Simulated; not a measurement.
# AlCu3 (P1) in the unnamed code: convergence with wavefunction cutoff

Aim: find how far wavefunction cutoff must go before the results for AlCu3 settle, at PBEsol. This setting moves, with any that are tied to it; all else stays.

Program: the unnamed code. These are calculated values, not measurements. Logs are shortened: lines on timing, memory, paths and dates and some standing lists are left out, and cuts for length are marked.

## 1. The cell of the first run

The typed cell holds 4 atoms: a = 4.084 Å, b = 4.084 Å, c = 4.084 Å, α = 60.00°, β = 60.00°, γ = 60.00°.

The cell comes from a database or a generator and needn't be the stable form of this composition.

The cell isn't the ideal one: atoms moved at random, drawn with an rms of 0.05 Å.

## 2. With wavefunction cutoff 400 eV

input.yaml reads:

```yaml
crystal:
  lattice:
    - [0.0, 2.888010988, 2.888010988]
    - [2.888010988, 0.0, 2.888010988]
    - [2.888010988, 2.888010988, 0.0]
  atoms:
    - { symbol: Cu, position: [0.757208, 0.751435, 0.748156] }
    - { symbol: Cu, position: [0.255633, 0.256945, 0.251367] }
    - { symbol: Cu, position: [0.489428, 0.498275, 0.510877] }
    - { symbol: Al, position: [-0.005813, -0.015955, 0.006584] }
hamiltonian:
  xc: pbesol
  pseudopotentials: { kind: paw, source: jth, xc_functional: pbe }
kpoints:
  mp_grid: { grid: [6, 6, 6] }
scf:
  occupations: { method: cold, width: 0.05 }
output:
  forces: true
  stress: true
  eigenvalues: true
basis:
  ecutwfc: "400 eV"
```

Potentials or basis: JTH PAW.

Launch:

```sh
dft run input.yaml --threads 2 --pin off --max-ram 5632MiB --backend cpu --events-out ev --progress --plain --runs-dir out
```

What it wrote:

```text
Warning: basis.ecutwfc = 400 eV is below the records' recommended 1350 eV, and the density's cutoff is lower with it unless basis.ecutrho_ratio is high enough to keep the records' density cutoff: compare with a run at a higher cutoff
Warning: the checks of this Cu dataset prove no rule for summing its radial tables, as where they were carried onto another mesh than they were made on, and Gregory's rule is taken, under which a leading mesh point left out moves its sums only by what lay on the interval it spanned. That does not make them correct, and they differ from Quantum ESPRESSO's on this file; a re-export a fraction of a mesh step off can move them. hamiltonian.pseudopotentials.radial_quadrature: simpson_from_first_knot sums it by `pw.x`'s rule; on a PAW file no value gives `pw.x`'s numbers. What more to know: hamiltonian.pseudopotentials.radial_quadrature, in the input reference
Warning: the checks of this Al dataset prove no rule for summing its radial tables, as where they were carried onto another mesh than they were made on, and Gregory's rule is taken, under which a leading mesh point left out moves its sums only by what lay on the interval it spanned. That does not make them correct, and they differ from Quantum ESPRESSO's on this file; a re-export a fraction of a mesh step off can move them. hamiltonian.pseudopotentials.radial_quadrature: simpson_from_first_knot sums it by `pw.x`'s rule; on a PAW file no value gives `pw.x`'s numbers. What more to know: hamiltonian.pseudopotentials.radial_quadrature, in the input reference
Warning: RAYON_NUM_THREADS=2 ignored (pool sized by the plan → 2); use --threads N
Engine: dft, aarch64-unknown-linux-gnu
Pseudopotentials: kind: paw
Pseudopotential: Cu, paw, valence charge 19, recommended cutoff 1350 eV (normal), Cu.paw
Pseudopotential: Al, paw, valence charge 3, recommended cutoff 570 eV (normal), Al.paw
Functional definition: PBEsol
  exchange = pbesol_x
  correlation = pbesol_c
Crystal: 4 atoms, lattice volume = 48.176 Å³
Basis set: ecut = 400 eV, 893 PW (Γ), exchange–correlation on 54×54×54 points (8 copies of the dense FFT grid, shifted against one another)
Bands: 36, of which v1, the nominal top of the filled ones, is band 30 counted from 1 (29 counted from 0)
Symmetry: 1 space group operations
Space group: P1 (ITA 1), of the structure as read, at distance tolerance 3.6e-5 Å
k-points: 112 of 216 (time reversal used)
Non-local potential: Cu, projectors of the file, l = 0: 2, l = 1: 2, l = 2: 2
Non-local potential: Al, projectors of the file, l = 0: 2, l = 1: 2
PAW form: soft (Blöchl's): semilocal exchange-correlation on the pseudo side does not see the compensation charge
PAW frozen core: Cu, regenerated for the run's functional, and the local potential with it (the file was generated under x = pbe(κ = 0.804, μ = 0.2195149727645171), c = pbe(β = 0.06672455060314922))
PAW frozen core: Al, regenerated for the run's functional, and the local potential with it (the file was generated under x = pbe(κ = 0.804, μ = 0.2195149727645171), c = pbe(β = 0.06672455060314922))
PAW one-centre angular grid: Cu, 590 points (default); XC on 64 Gauss nodes
PAW one-centre angular grid: Al, 110 points (default); XC on 64 Gauss nodes
Initial density: superposition of atomic densities (chi_scale 0.1, normalization cell, long waves kept (reshape's long-wave potential 0.00 eV rms))
Initial wavefunctions: pseudopotential atomic-orbital guess
Functional: x = pbesol(κ = 0.804, μ = 0.12345679012345678), c = pbesol(β = 0.046)
SCF iter   1: F=—  HF=-20293.164034 eV  |F-HF|=—  |Δ(HF+E_count)|=         —  Δρ=2.11e-1  dr2=1.94e1  ethr=3.10e-3  ⟨swp⟩=8.0  Hψ=21783  notcnv=0  defer=28
preconditioner: auto → Kerker (q_TF=auto, 2.830 Å⁻¹)  [metal: Δε(μ)=0.001 eV  Ē_g=7.669 eV  σ=0.050 eV  W_gap=0.01  n_scr=14 (ndim 8)  ℏωp=32.1 eV  f_vac=0.003  D(μ)=2.54/eV (n_scr^D=26)]
SCF iter   2: F=—  HF=-20289.214544 eV  |F-HF|=—  |Δ(HF+E_count)|=    3.95e0  S|Δr|=    0.00e0  Δρ=6.74e-2  dr2=2.31e0  ethr=3.10e-3  ⟨swp⟩=2.0  Hψ=8474  notcnv=0  defer=150
SCF iter   3: F=—  HF=-20288.734702 eV  |F-HF|=—  |Δ(HF+E_count)|=   4.80e-1  S|Δr|=    0.00e0  Δρ=3.05e-2  dr2=5.03e-1  ethr=3.10e-3  ⟨swp⟩=2.0  Hψ=5423  notcnv=0  defer=150
SCF iter   4: F=—  HF=-20288.580592 eV  |F-HF|=—  |Δ(HF+E_count)|=   1.54e-1  S|Δr|=    0.00e0  Δρ=2.40e-3  dr2=2.81e-3  ethr=8.38e-4  ⟨swp⟩=2.5  Hψ=6129  notcnv=0  defer=150
SCF iter   5: F=—  HF=-20288.580841 eV  |F-HF|=—  |Δ(HF+E_count)|=   2.49e-4  S|Δr|=    0.00e0  Δρ=6.20e-4  dr2=2.33e-4  ethr=4.69e-6  ⟨swp⟩=2.3  Hψ=6994  notcnv=0  defer=38
automatic band count: iteration 5 solves 35 bands in place of 36: the levels show a gap, and the empty bands left out lie too high to hold charge; the band table lists the bands solved (type scf.n_extra_bands for more)
SCF iter   6: F=—  HF=-20288.580781 eV  |F-HF|=—  |Δ(HF+E_count)|=   5.97e-5  S|Δr|=    0.00e0  Δρ=3.75e-4  dr2=6.38e-5  ethr=3.88e-7  ⟨swp⟩=2.0  Hψ=6095  notcnv=0  defer=38
SCF iter   7: F=—  HF=-20288.580758 eV  |F-HF|=—  |Δ(HF+E_count)|=   2.32e-5  S|Δr|=    0.00e0  Δρ=1.10e-4  dr2=7.61e-6  ethr=1.06e-7  ⟨swp⟩=2.0  Hψ=6198  notcnv=0  defer=38
SCF iter   8: F=—  HF=-20288.580755 eV  |F-HF|=—  |Δ(HF+E_count)|=   2.71e-6  S|Δr|=    0.00e0  Δρ=2.49e-5  dr2=2.00e-7  ethr=1.27e-8  ⟨swp⟩=2.0  Hψ=5857  notcnv=0  defer=38
SCF iter   9: F=-20288.580755 eV  HF=-20288.580755 eV  |F-HF|=1.75e-9  |Δ(HF+E_count)|=   3.66e-8  S|Δr|=    0.00e0  Δρ=2.87e-6  dr2=2.58e-9  ethr=1.67e-10  ⟨swp⟩=8.3  Hψ=16787  notcnv=0
SCF 1 converged in 9 iterations: F = -20288.580755 eV  dr2 = 2.58e-9
SCF converged after 9 iterations
Stability not checked: this state was not tested for a lower state beside it, because cold or Methfessel-Paxton smearing, or corrected tetrahedra, fill the levels in a way that the test cannot read (fill_not_monotonic; see scf.lower_state_search)
Free energy (F): -20288.580755 eV
Harris-Foulkes:  -20288.580755 eV  (|F-HF|=1.75e-9)
Internal energy: -20288.580463 eV  (E = F + TS)
E sigma→0 (E₀):  -20288.580658 eV
Entropy (-TS):   -0.000292 eV (-0.073 meV/atom)
Fermi energy:    17.513430 eV
--- Per-component energies (eV) ---
  E_band       = -1023.819404
  E_kinetic    = 916.941838
  E_local      = -9389.729024  (includes V_loc(G=0)·N_el)
  E_nonlocal   = -3445.287921
  E_hartree    = 4157.562129
  E_xc         = -253.613658
  E_vxc        = -321.100498  (∫ρ·V_xc dr)
  E_paw        = -3230.710082  (= ΣΔE_a)
  E_vpaw       = 2900.229009  (= ΣTr[D̂ρ^β])
  E_aug_tail   = 0.001593  (compensation charges beyond the density's cutoff)
  E_ewald      = -9044.382648
  E_core_change = 0.637308  (= ΣΔE_core)
  E_smearing   = -0.000292  (= −TS)
  E_closure    = -0.000000  (closes the sum)
  Σ components = -20288.580755   (vs F -20288.580755, Δ=0.00e0)
--- Forces (eV/Å), atoms counted from 1 ---
  atom   1  Cu    -0.01010550    -0.13137733    -0.46243686
  atom   2  Cu    -0.17233172    -0.05452089    -0.51776311
  atom   3  Cu    -0.11819497     0.11196281     0.33549031
  atom   4  Al     0.30063239     0.07393530     0.64470671
  max |Σ_I F_I| component: 2.95e-6 eV/Å
--- Stress (GPa, compression-positive) ---
        0.052705      -0.015784       0.184226
       -0.015784       0.064496       0.093162
        0.184226       0.093162      -0.206701
  P = ⅓ Tr σ = -0.0298 GPa (-0.298 kbar)
--- Band table (eV; the first three rows and the last of 112) ---
  k-point 0: bands = ["-95.4164", "-95.4122", "-95.0940", "-52.9428", "-52.9394", "-52.9211", "-52.9110", "-52.8967", "-52.8938", "-52.5989", "-52.5954", "-52.5914", "6.8464", "12.7764", "12.7914", "12.8861", "12.8979", "12.9136", "13.7149", "13.7247", "13.7266", "14.7356", "14.7538", "14.7574", "14.9354", "14.9394", "15.0508", "15.0623", "21.1066", "21.1106", "21.2411", "21.6551", "21.8030", "21.8261", "22.6710"]
  k-point 1: bands = ["-95.4157", "-95.4126", "-95.0939", "-52.9429", "-52.9395", "-52.9216", "-52.9105", "-52.8968", "-52.8937", "-52.5987", "-52.5954", "-52.5913", "7.2299", "12.6954", "12.7602", "12.7878", "13.0848", "13.0948", "13.6857", "13.6935", "13.6976", "14.4912", "14.5592", "14.5806", "14.9934", "15.0046", "15.0456", "15.0518", "18.2961", "20.3905", "20.4281", "21.6449", "22.3803", "22.4168", "23.5213"]
  k-point 2: bands = ["-95.4152", "-95.4126", "-95.0938", "-52.9429", "-52.9394", "-52.9205", "-52.9114", "-52.8972", "-52.8937", "-52.5985", "-52.5955", "-52.5911", "8.3428", "11.8905", "12.8474", "12.8528", "13.3379", "13.3520", "13.3979", "13.6637", "13.6660", "14.2390", "14.2543", "14.2815", "14.9563", "14.9695", "15.0866", "15.0984", "16.0790", "20.0076", "20.0146", "21.1755", "21.2400", "21.3381", "23.1819"]
  k-point 111: bands = ["-95.4147", "-95.4125", "-95.0936", "-52.9427", "-52.9387", "-52.9200", "-52.9123", "-52.8971", "-52.8930", "-52.5998", "-52.5943", "-52.5902", "9.8233", "10.3169", "12.9253", "12.9330", "13.3508", "13.4176", "13.4243", "13.6922", "13.6963", "14.0875", "14.1071", "14.1542", "14.9469", "14.9566", "15.1057", "15.1174", "15.4052", "20.1025", "20.1477", "20.4443", "20.4824", "21.1362", "23.0263"]
```

It took 7 s on 2 threads of Arm Neoverse V2, shared host; peak memory 0.4 GiB.

Results:

| Quantity | Value |
| --- | --- |
| Free energy | -20288.5808 eV |
| Pressure | 0.0 GPa |
| Largest force | 0.715 eV/Å |
| Band gap on the k mesh | none (metal or under the smearing width) |

## 3. With wavefunction cutoff 500 eV

input.yaml: that of step 2 with these lines changed.

```diff
@@ -22,2 +22,2 @@
 basis:
-  ecutwfc: "400 eV"
+  ecutwfc: "500 eV"
```

Potentials or basis: JTH PAW.

Launch:

```sh
dft run input.yaml --threads 2 --pin off --max-ram 5632MiB --backend cpu --events-out ev --progress --plain --runs-dir out
```

Run time: 10 s. Hardware: 2 threads of Arm Neoverse V2, shared host; peak memory 0.45 GiB.

What came out:

```yaml
Free_energy: -20289.0620 eV
Pressure: -0.1 GPa
Largest_force: 0.707 eV/Å
Band_gap_on_the_k_mesh: none (metal or under the smearing width)
```

## 4. With wavefunction cutoff 600 eV

input.yaml: that of step 3 with these lines changed.

```diff
@@ -22,2 +22,2 @@
 basis:
-  ecutwfc: "500 eV"
+  ecutwfc: "600 eV"
```

Launch:

```sh
dft run input.yaml --threads 2 --pin off --max-ram 5632MiB --backend cpu --events-out ev --progress --plain --runs-dir out
```

It took 14 s on 2 threads of Arm Neoverse V2, shared host; peak memory 0.51 GiB.

Results:

| Property | Result |
| --- | --- |
| Free energy | -20289.3489 eV |
| Pressure | -0.2 GPa |
| Largest force | 0.712 eV/Å |
| Band gap on the k mesh | none (metal or under the smearing width) |

## 5. With wavefunction cutoff 700 eV

input.yaml: that of step 4 with these lines changed.

```diff
@@ -22,2 +22,2 @@
 basis:
-  ecutwfc: "600 eV"
+  ecutwfc: "700 eV"
```

Launch:

```sh
dft run input.yaml --threads 2 --pin off --max-ram 5632MiB --backend cpu --events-out ev --progress --plain --runs-dir out
```

It took 16 s on 2 threads of Arm Neoverse V2, shared host; peak memory 0.56 GiB.

What came out:

```yaml
Free_energy: -20289.3796 eV
Pressure: -0.2 GPa
Largest_force: 0.711 eV/Å
Band_gap_on_the_k_mesh: none (metal or under the smearing width)
```

## 6. With wavefunction cutoff 850 eV

input.yaml: that of step 5 with these lines changed.

```diff
@@ -22,2 +22,2 @@
 basis:
-  ecutwfc: "700 eV"
+  ecutwfc: "850 eV"
```

Potentials or basis: JTH PAW.

Launch:

```sh
dft run input.yaml --threads 2 --pin off --max-ram 5632MiB --backend cpu --events-out ev --progress --plain --runs-dir out
```

Run time: 18 s. Hardware: 2 threads of Arm Neoverse V2, shared host; peak memory 0.59 GiB.

Results (log left out):

```yaml
Free_energy: -20289.4048 eV
Pressure: -0.2 GPa
Largest_force: 0.712 eV/Å
Band_gap_on_the_k_mesh: none (metal or under the smearing width)
```

## 7. With wavefunction cutoff 1000 eV

input.yaml: that of step 6 with these lines changed.

```diff
@@ -22,2 +22,2 @@
 basis:
-  ecutwfc: "850 eV"
+  ecutwfc: "1000 eV"
```

Launch:

```sh
dft run input.yaml --threads 2 --pin off --max-ram 5632MiB --backend cpu --events-out ev --progress --plain --runs-dir out
```

Wall time 21 s (2 threads of Arm Neoverse V2, shared host); peak memory 0.7 GiB.

Results (log left out):

* Free energy: -20289.4268 eV
* Pressure: -0.2 GPa
* Largest force: 0.712 eV/Å
* Band gap on the k mesh: none (metal or under the smearing width)

## 8. With wavefunction cutoff 1200 eV

input.yaml: that of step 7 with these lines changed.

```diff
@@ -22,2 +22,2 @@
 basis:
-  ecutwfc: "1000 eV"
+  ecutwfc: "1200 eV"
```

Launch:

```sh
dft run input.yaml --threads 2 --pin off --max-ram 5632MiB --backend cpu --events-out ev --progress --plain --runs-dir out
```

Wall time 25 s (2 threads of Arm Neoverse V2, shared host); peak memory 0.83 GiB.

The run converged. Its results:

| Quantity | Value |
| --- | --- |
| Free energy | -20289.4296 eV |
| Pressure | -0.2 GPa |
| Largest force | 0.712 eV/Å |
| Band gap on the k mesh | none (metal or under the smearing width) |

## 9. With wavefunction cutoff 1400 eV

input.yaml: that of step 8 with these lines changed.

```diff
@@ -22,2 +22,2 @@
 basis:
-  ecutwfc: "1200 eV"
+  ecutwfc: "1400 eV"
```

Potentials or basis: JTH PAW.

Launch:

```sh
dft run input.yaml --threads 2 --pin off --max-ram 5632MiB --backend cpu --events-out ev --progress --plain --runs-dir out
```

It took 37 s on 2 threads of Arm Neoverse V2, shared host; peak memory 0.98 GiB.

It converged, with:

| Item | Value |
| --- | --- |
| Free energy | -20289.4334 eV |
| Pressure | -0.2 GPa |
| Largest force | 0.712 eV/Å |
| Band gap on the k mesh | none (metal or under the smearing width) |

## 10. With wavefunction cutoff 1700 eV

input.yaml: that of step 9 with these lines changed.

```diff
@@ -22,2 +22,2 @@
 basis:
-  ecutwfc: "1400 eV"
+  ecutwfc: "1700 eV"
```

Launch:

```sh
dft run input.yaml --threads 2 --pin off --max-ram 5632MiB --backend cpu --events-out ev --progress --plain --runs-dir out
```

Run time: 46 s. Hardware: 2 threads of Arm Neoverse V2, shared host; peak memory 1.3 GiB.

It converged, with:

```
Free energy            : -20289.4346 eV
Pressure               : -0.2 GPa
Largest force          : 0.711 eV/Å
Band gap on the k mesh : none (metal or under the smearing width)
```

## 11. The series at a glance

```tsv
wavefunction cutoff	energy less the tightest run, at zero smearing (meV/atom)	pressure (GPa)	largest force (eV/Å)	SCF cycles	CPU time (s)	peak memory (GiB)
400 eV	213.45	-0.03	0.715	9	14	0.4
500 eV	93.15	-0.11	0.707	9	20	0.45
600 eV	21.41	-0.16	0.712	9	28	0.51
700 eV	13.74	-0.17	0.711	9	32	0.56
850 eV	7.44	-0.19	0.712	9	36	0.59
1000 eV	1.95	-0.20	0.712	9	41	0.7
1200 eV	1.25	-0.21	0.712	9	50	0.83
1400 eV	0.31	-0.21	0.712	9	73	0.98
1700 eV	0.00	-0.21	0.711	9	91	1.3
```

Against the tightest run, the energy stays within 1 meV/atom from 1400 eV on; the pressure stays within 0.1 GPa from 600 eV on; the largest force stays within 0.005 eV/Å from 400 eV on. The tightest run that finished is the yardstick and may itself not be fully converged.
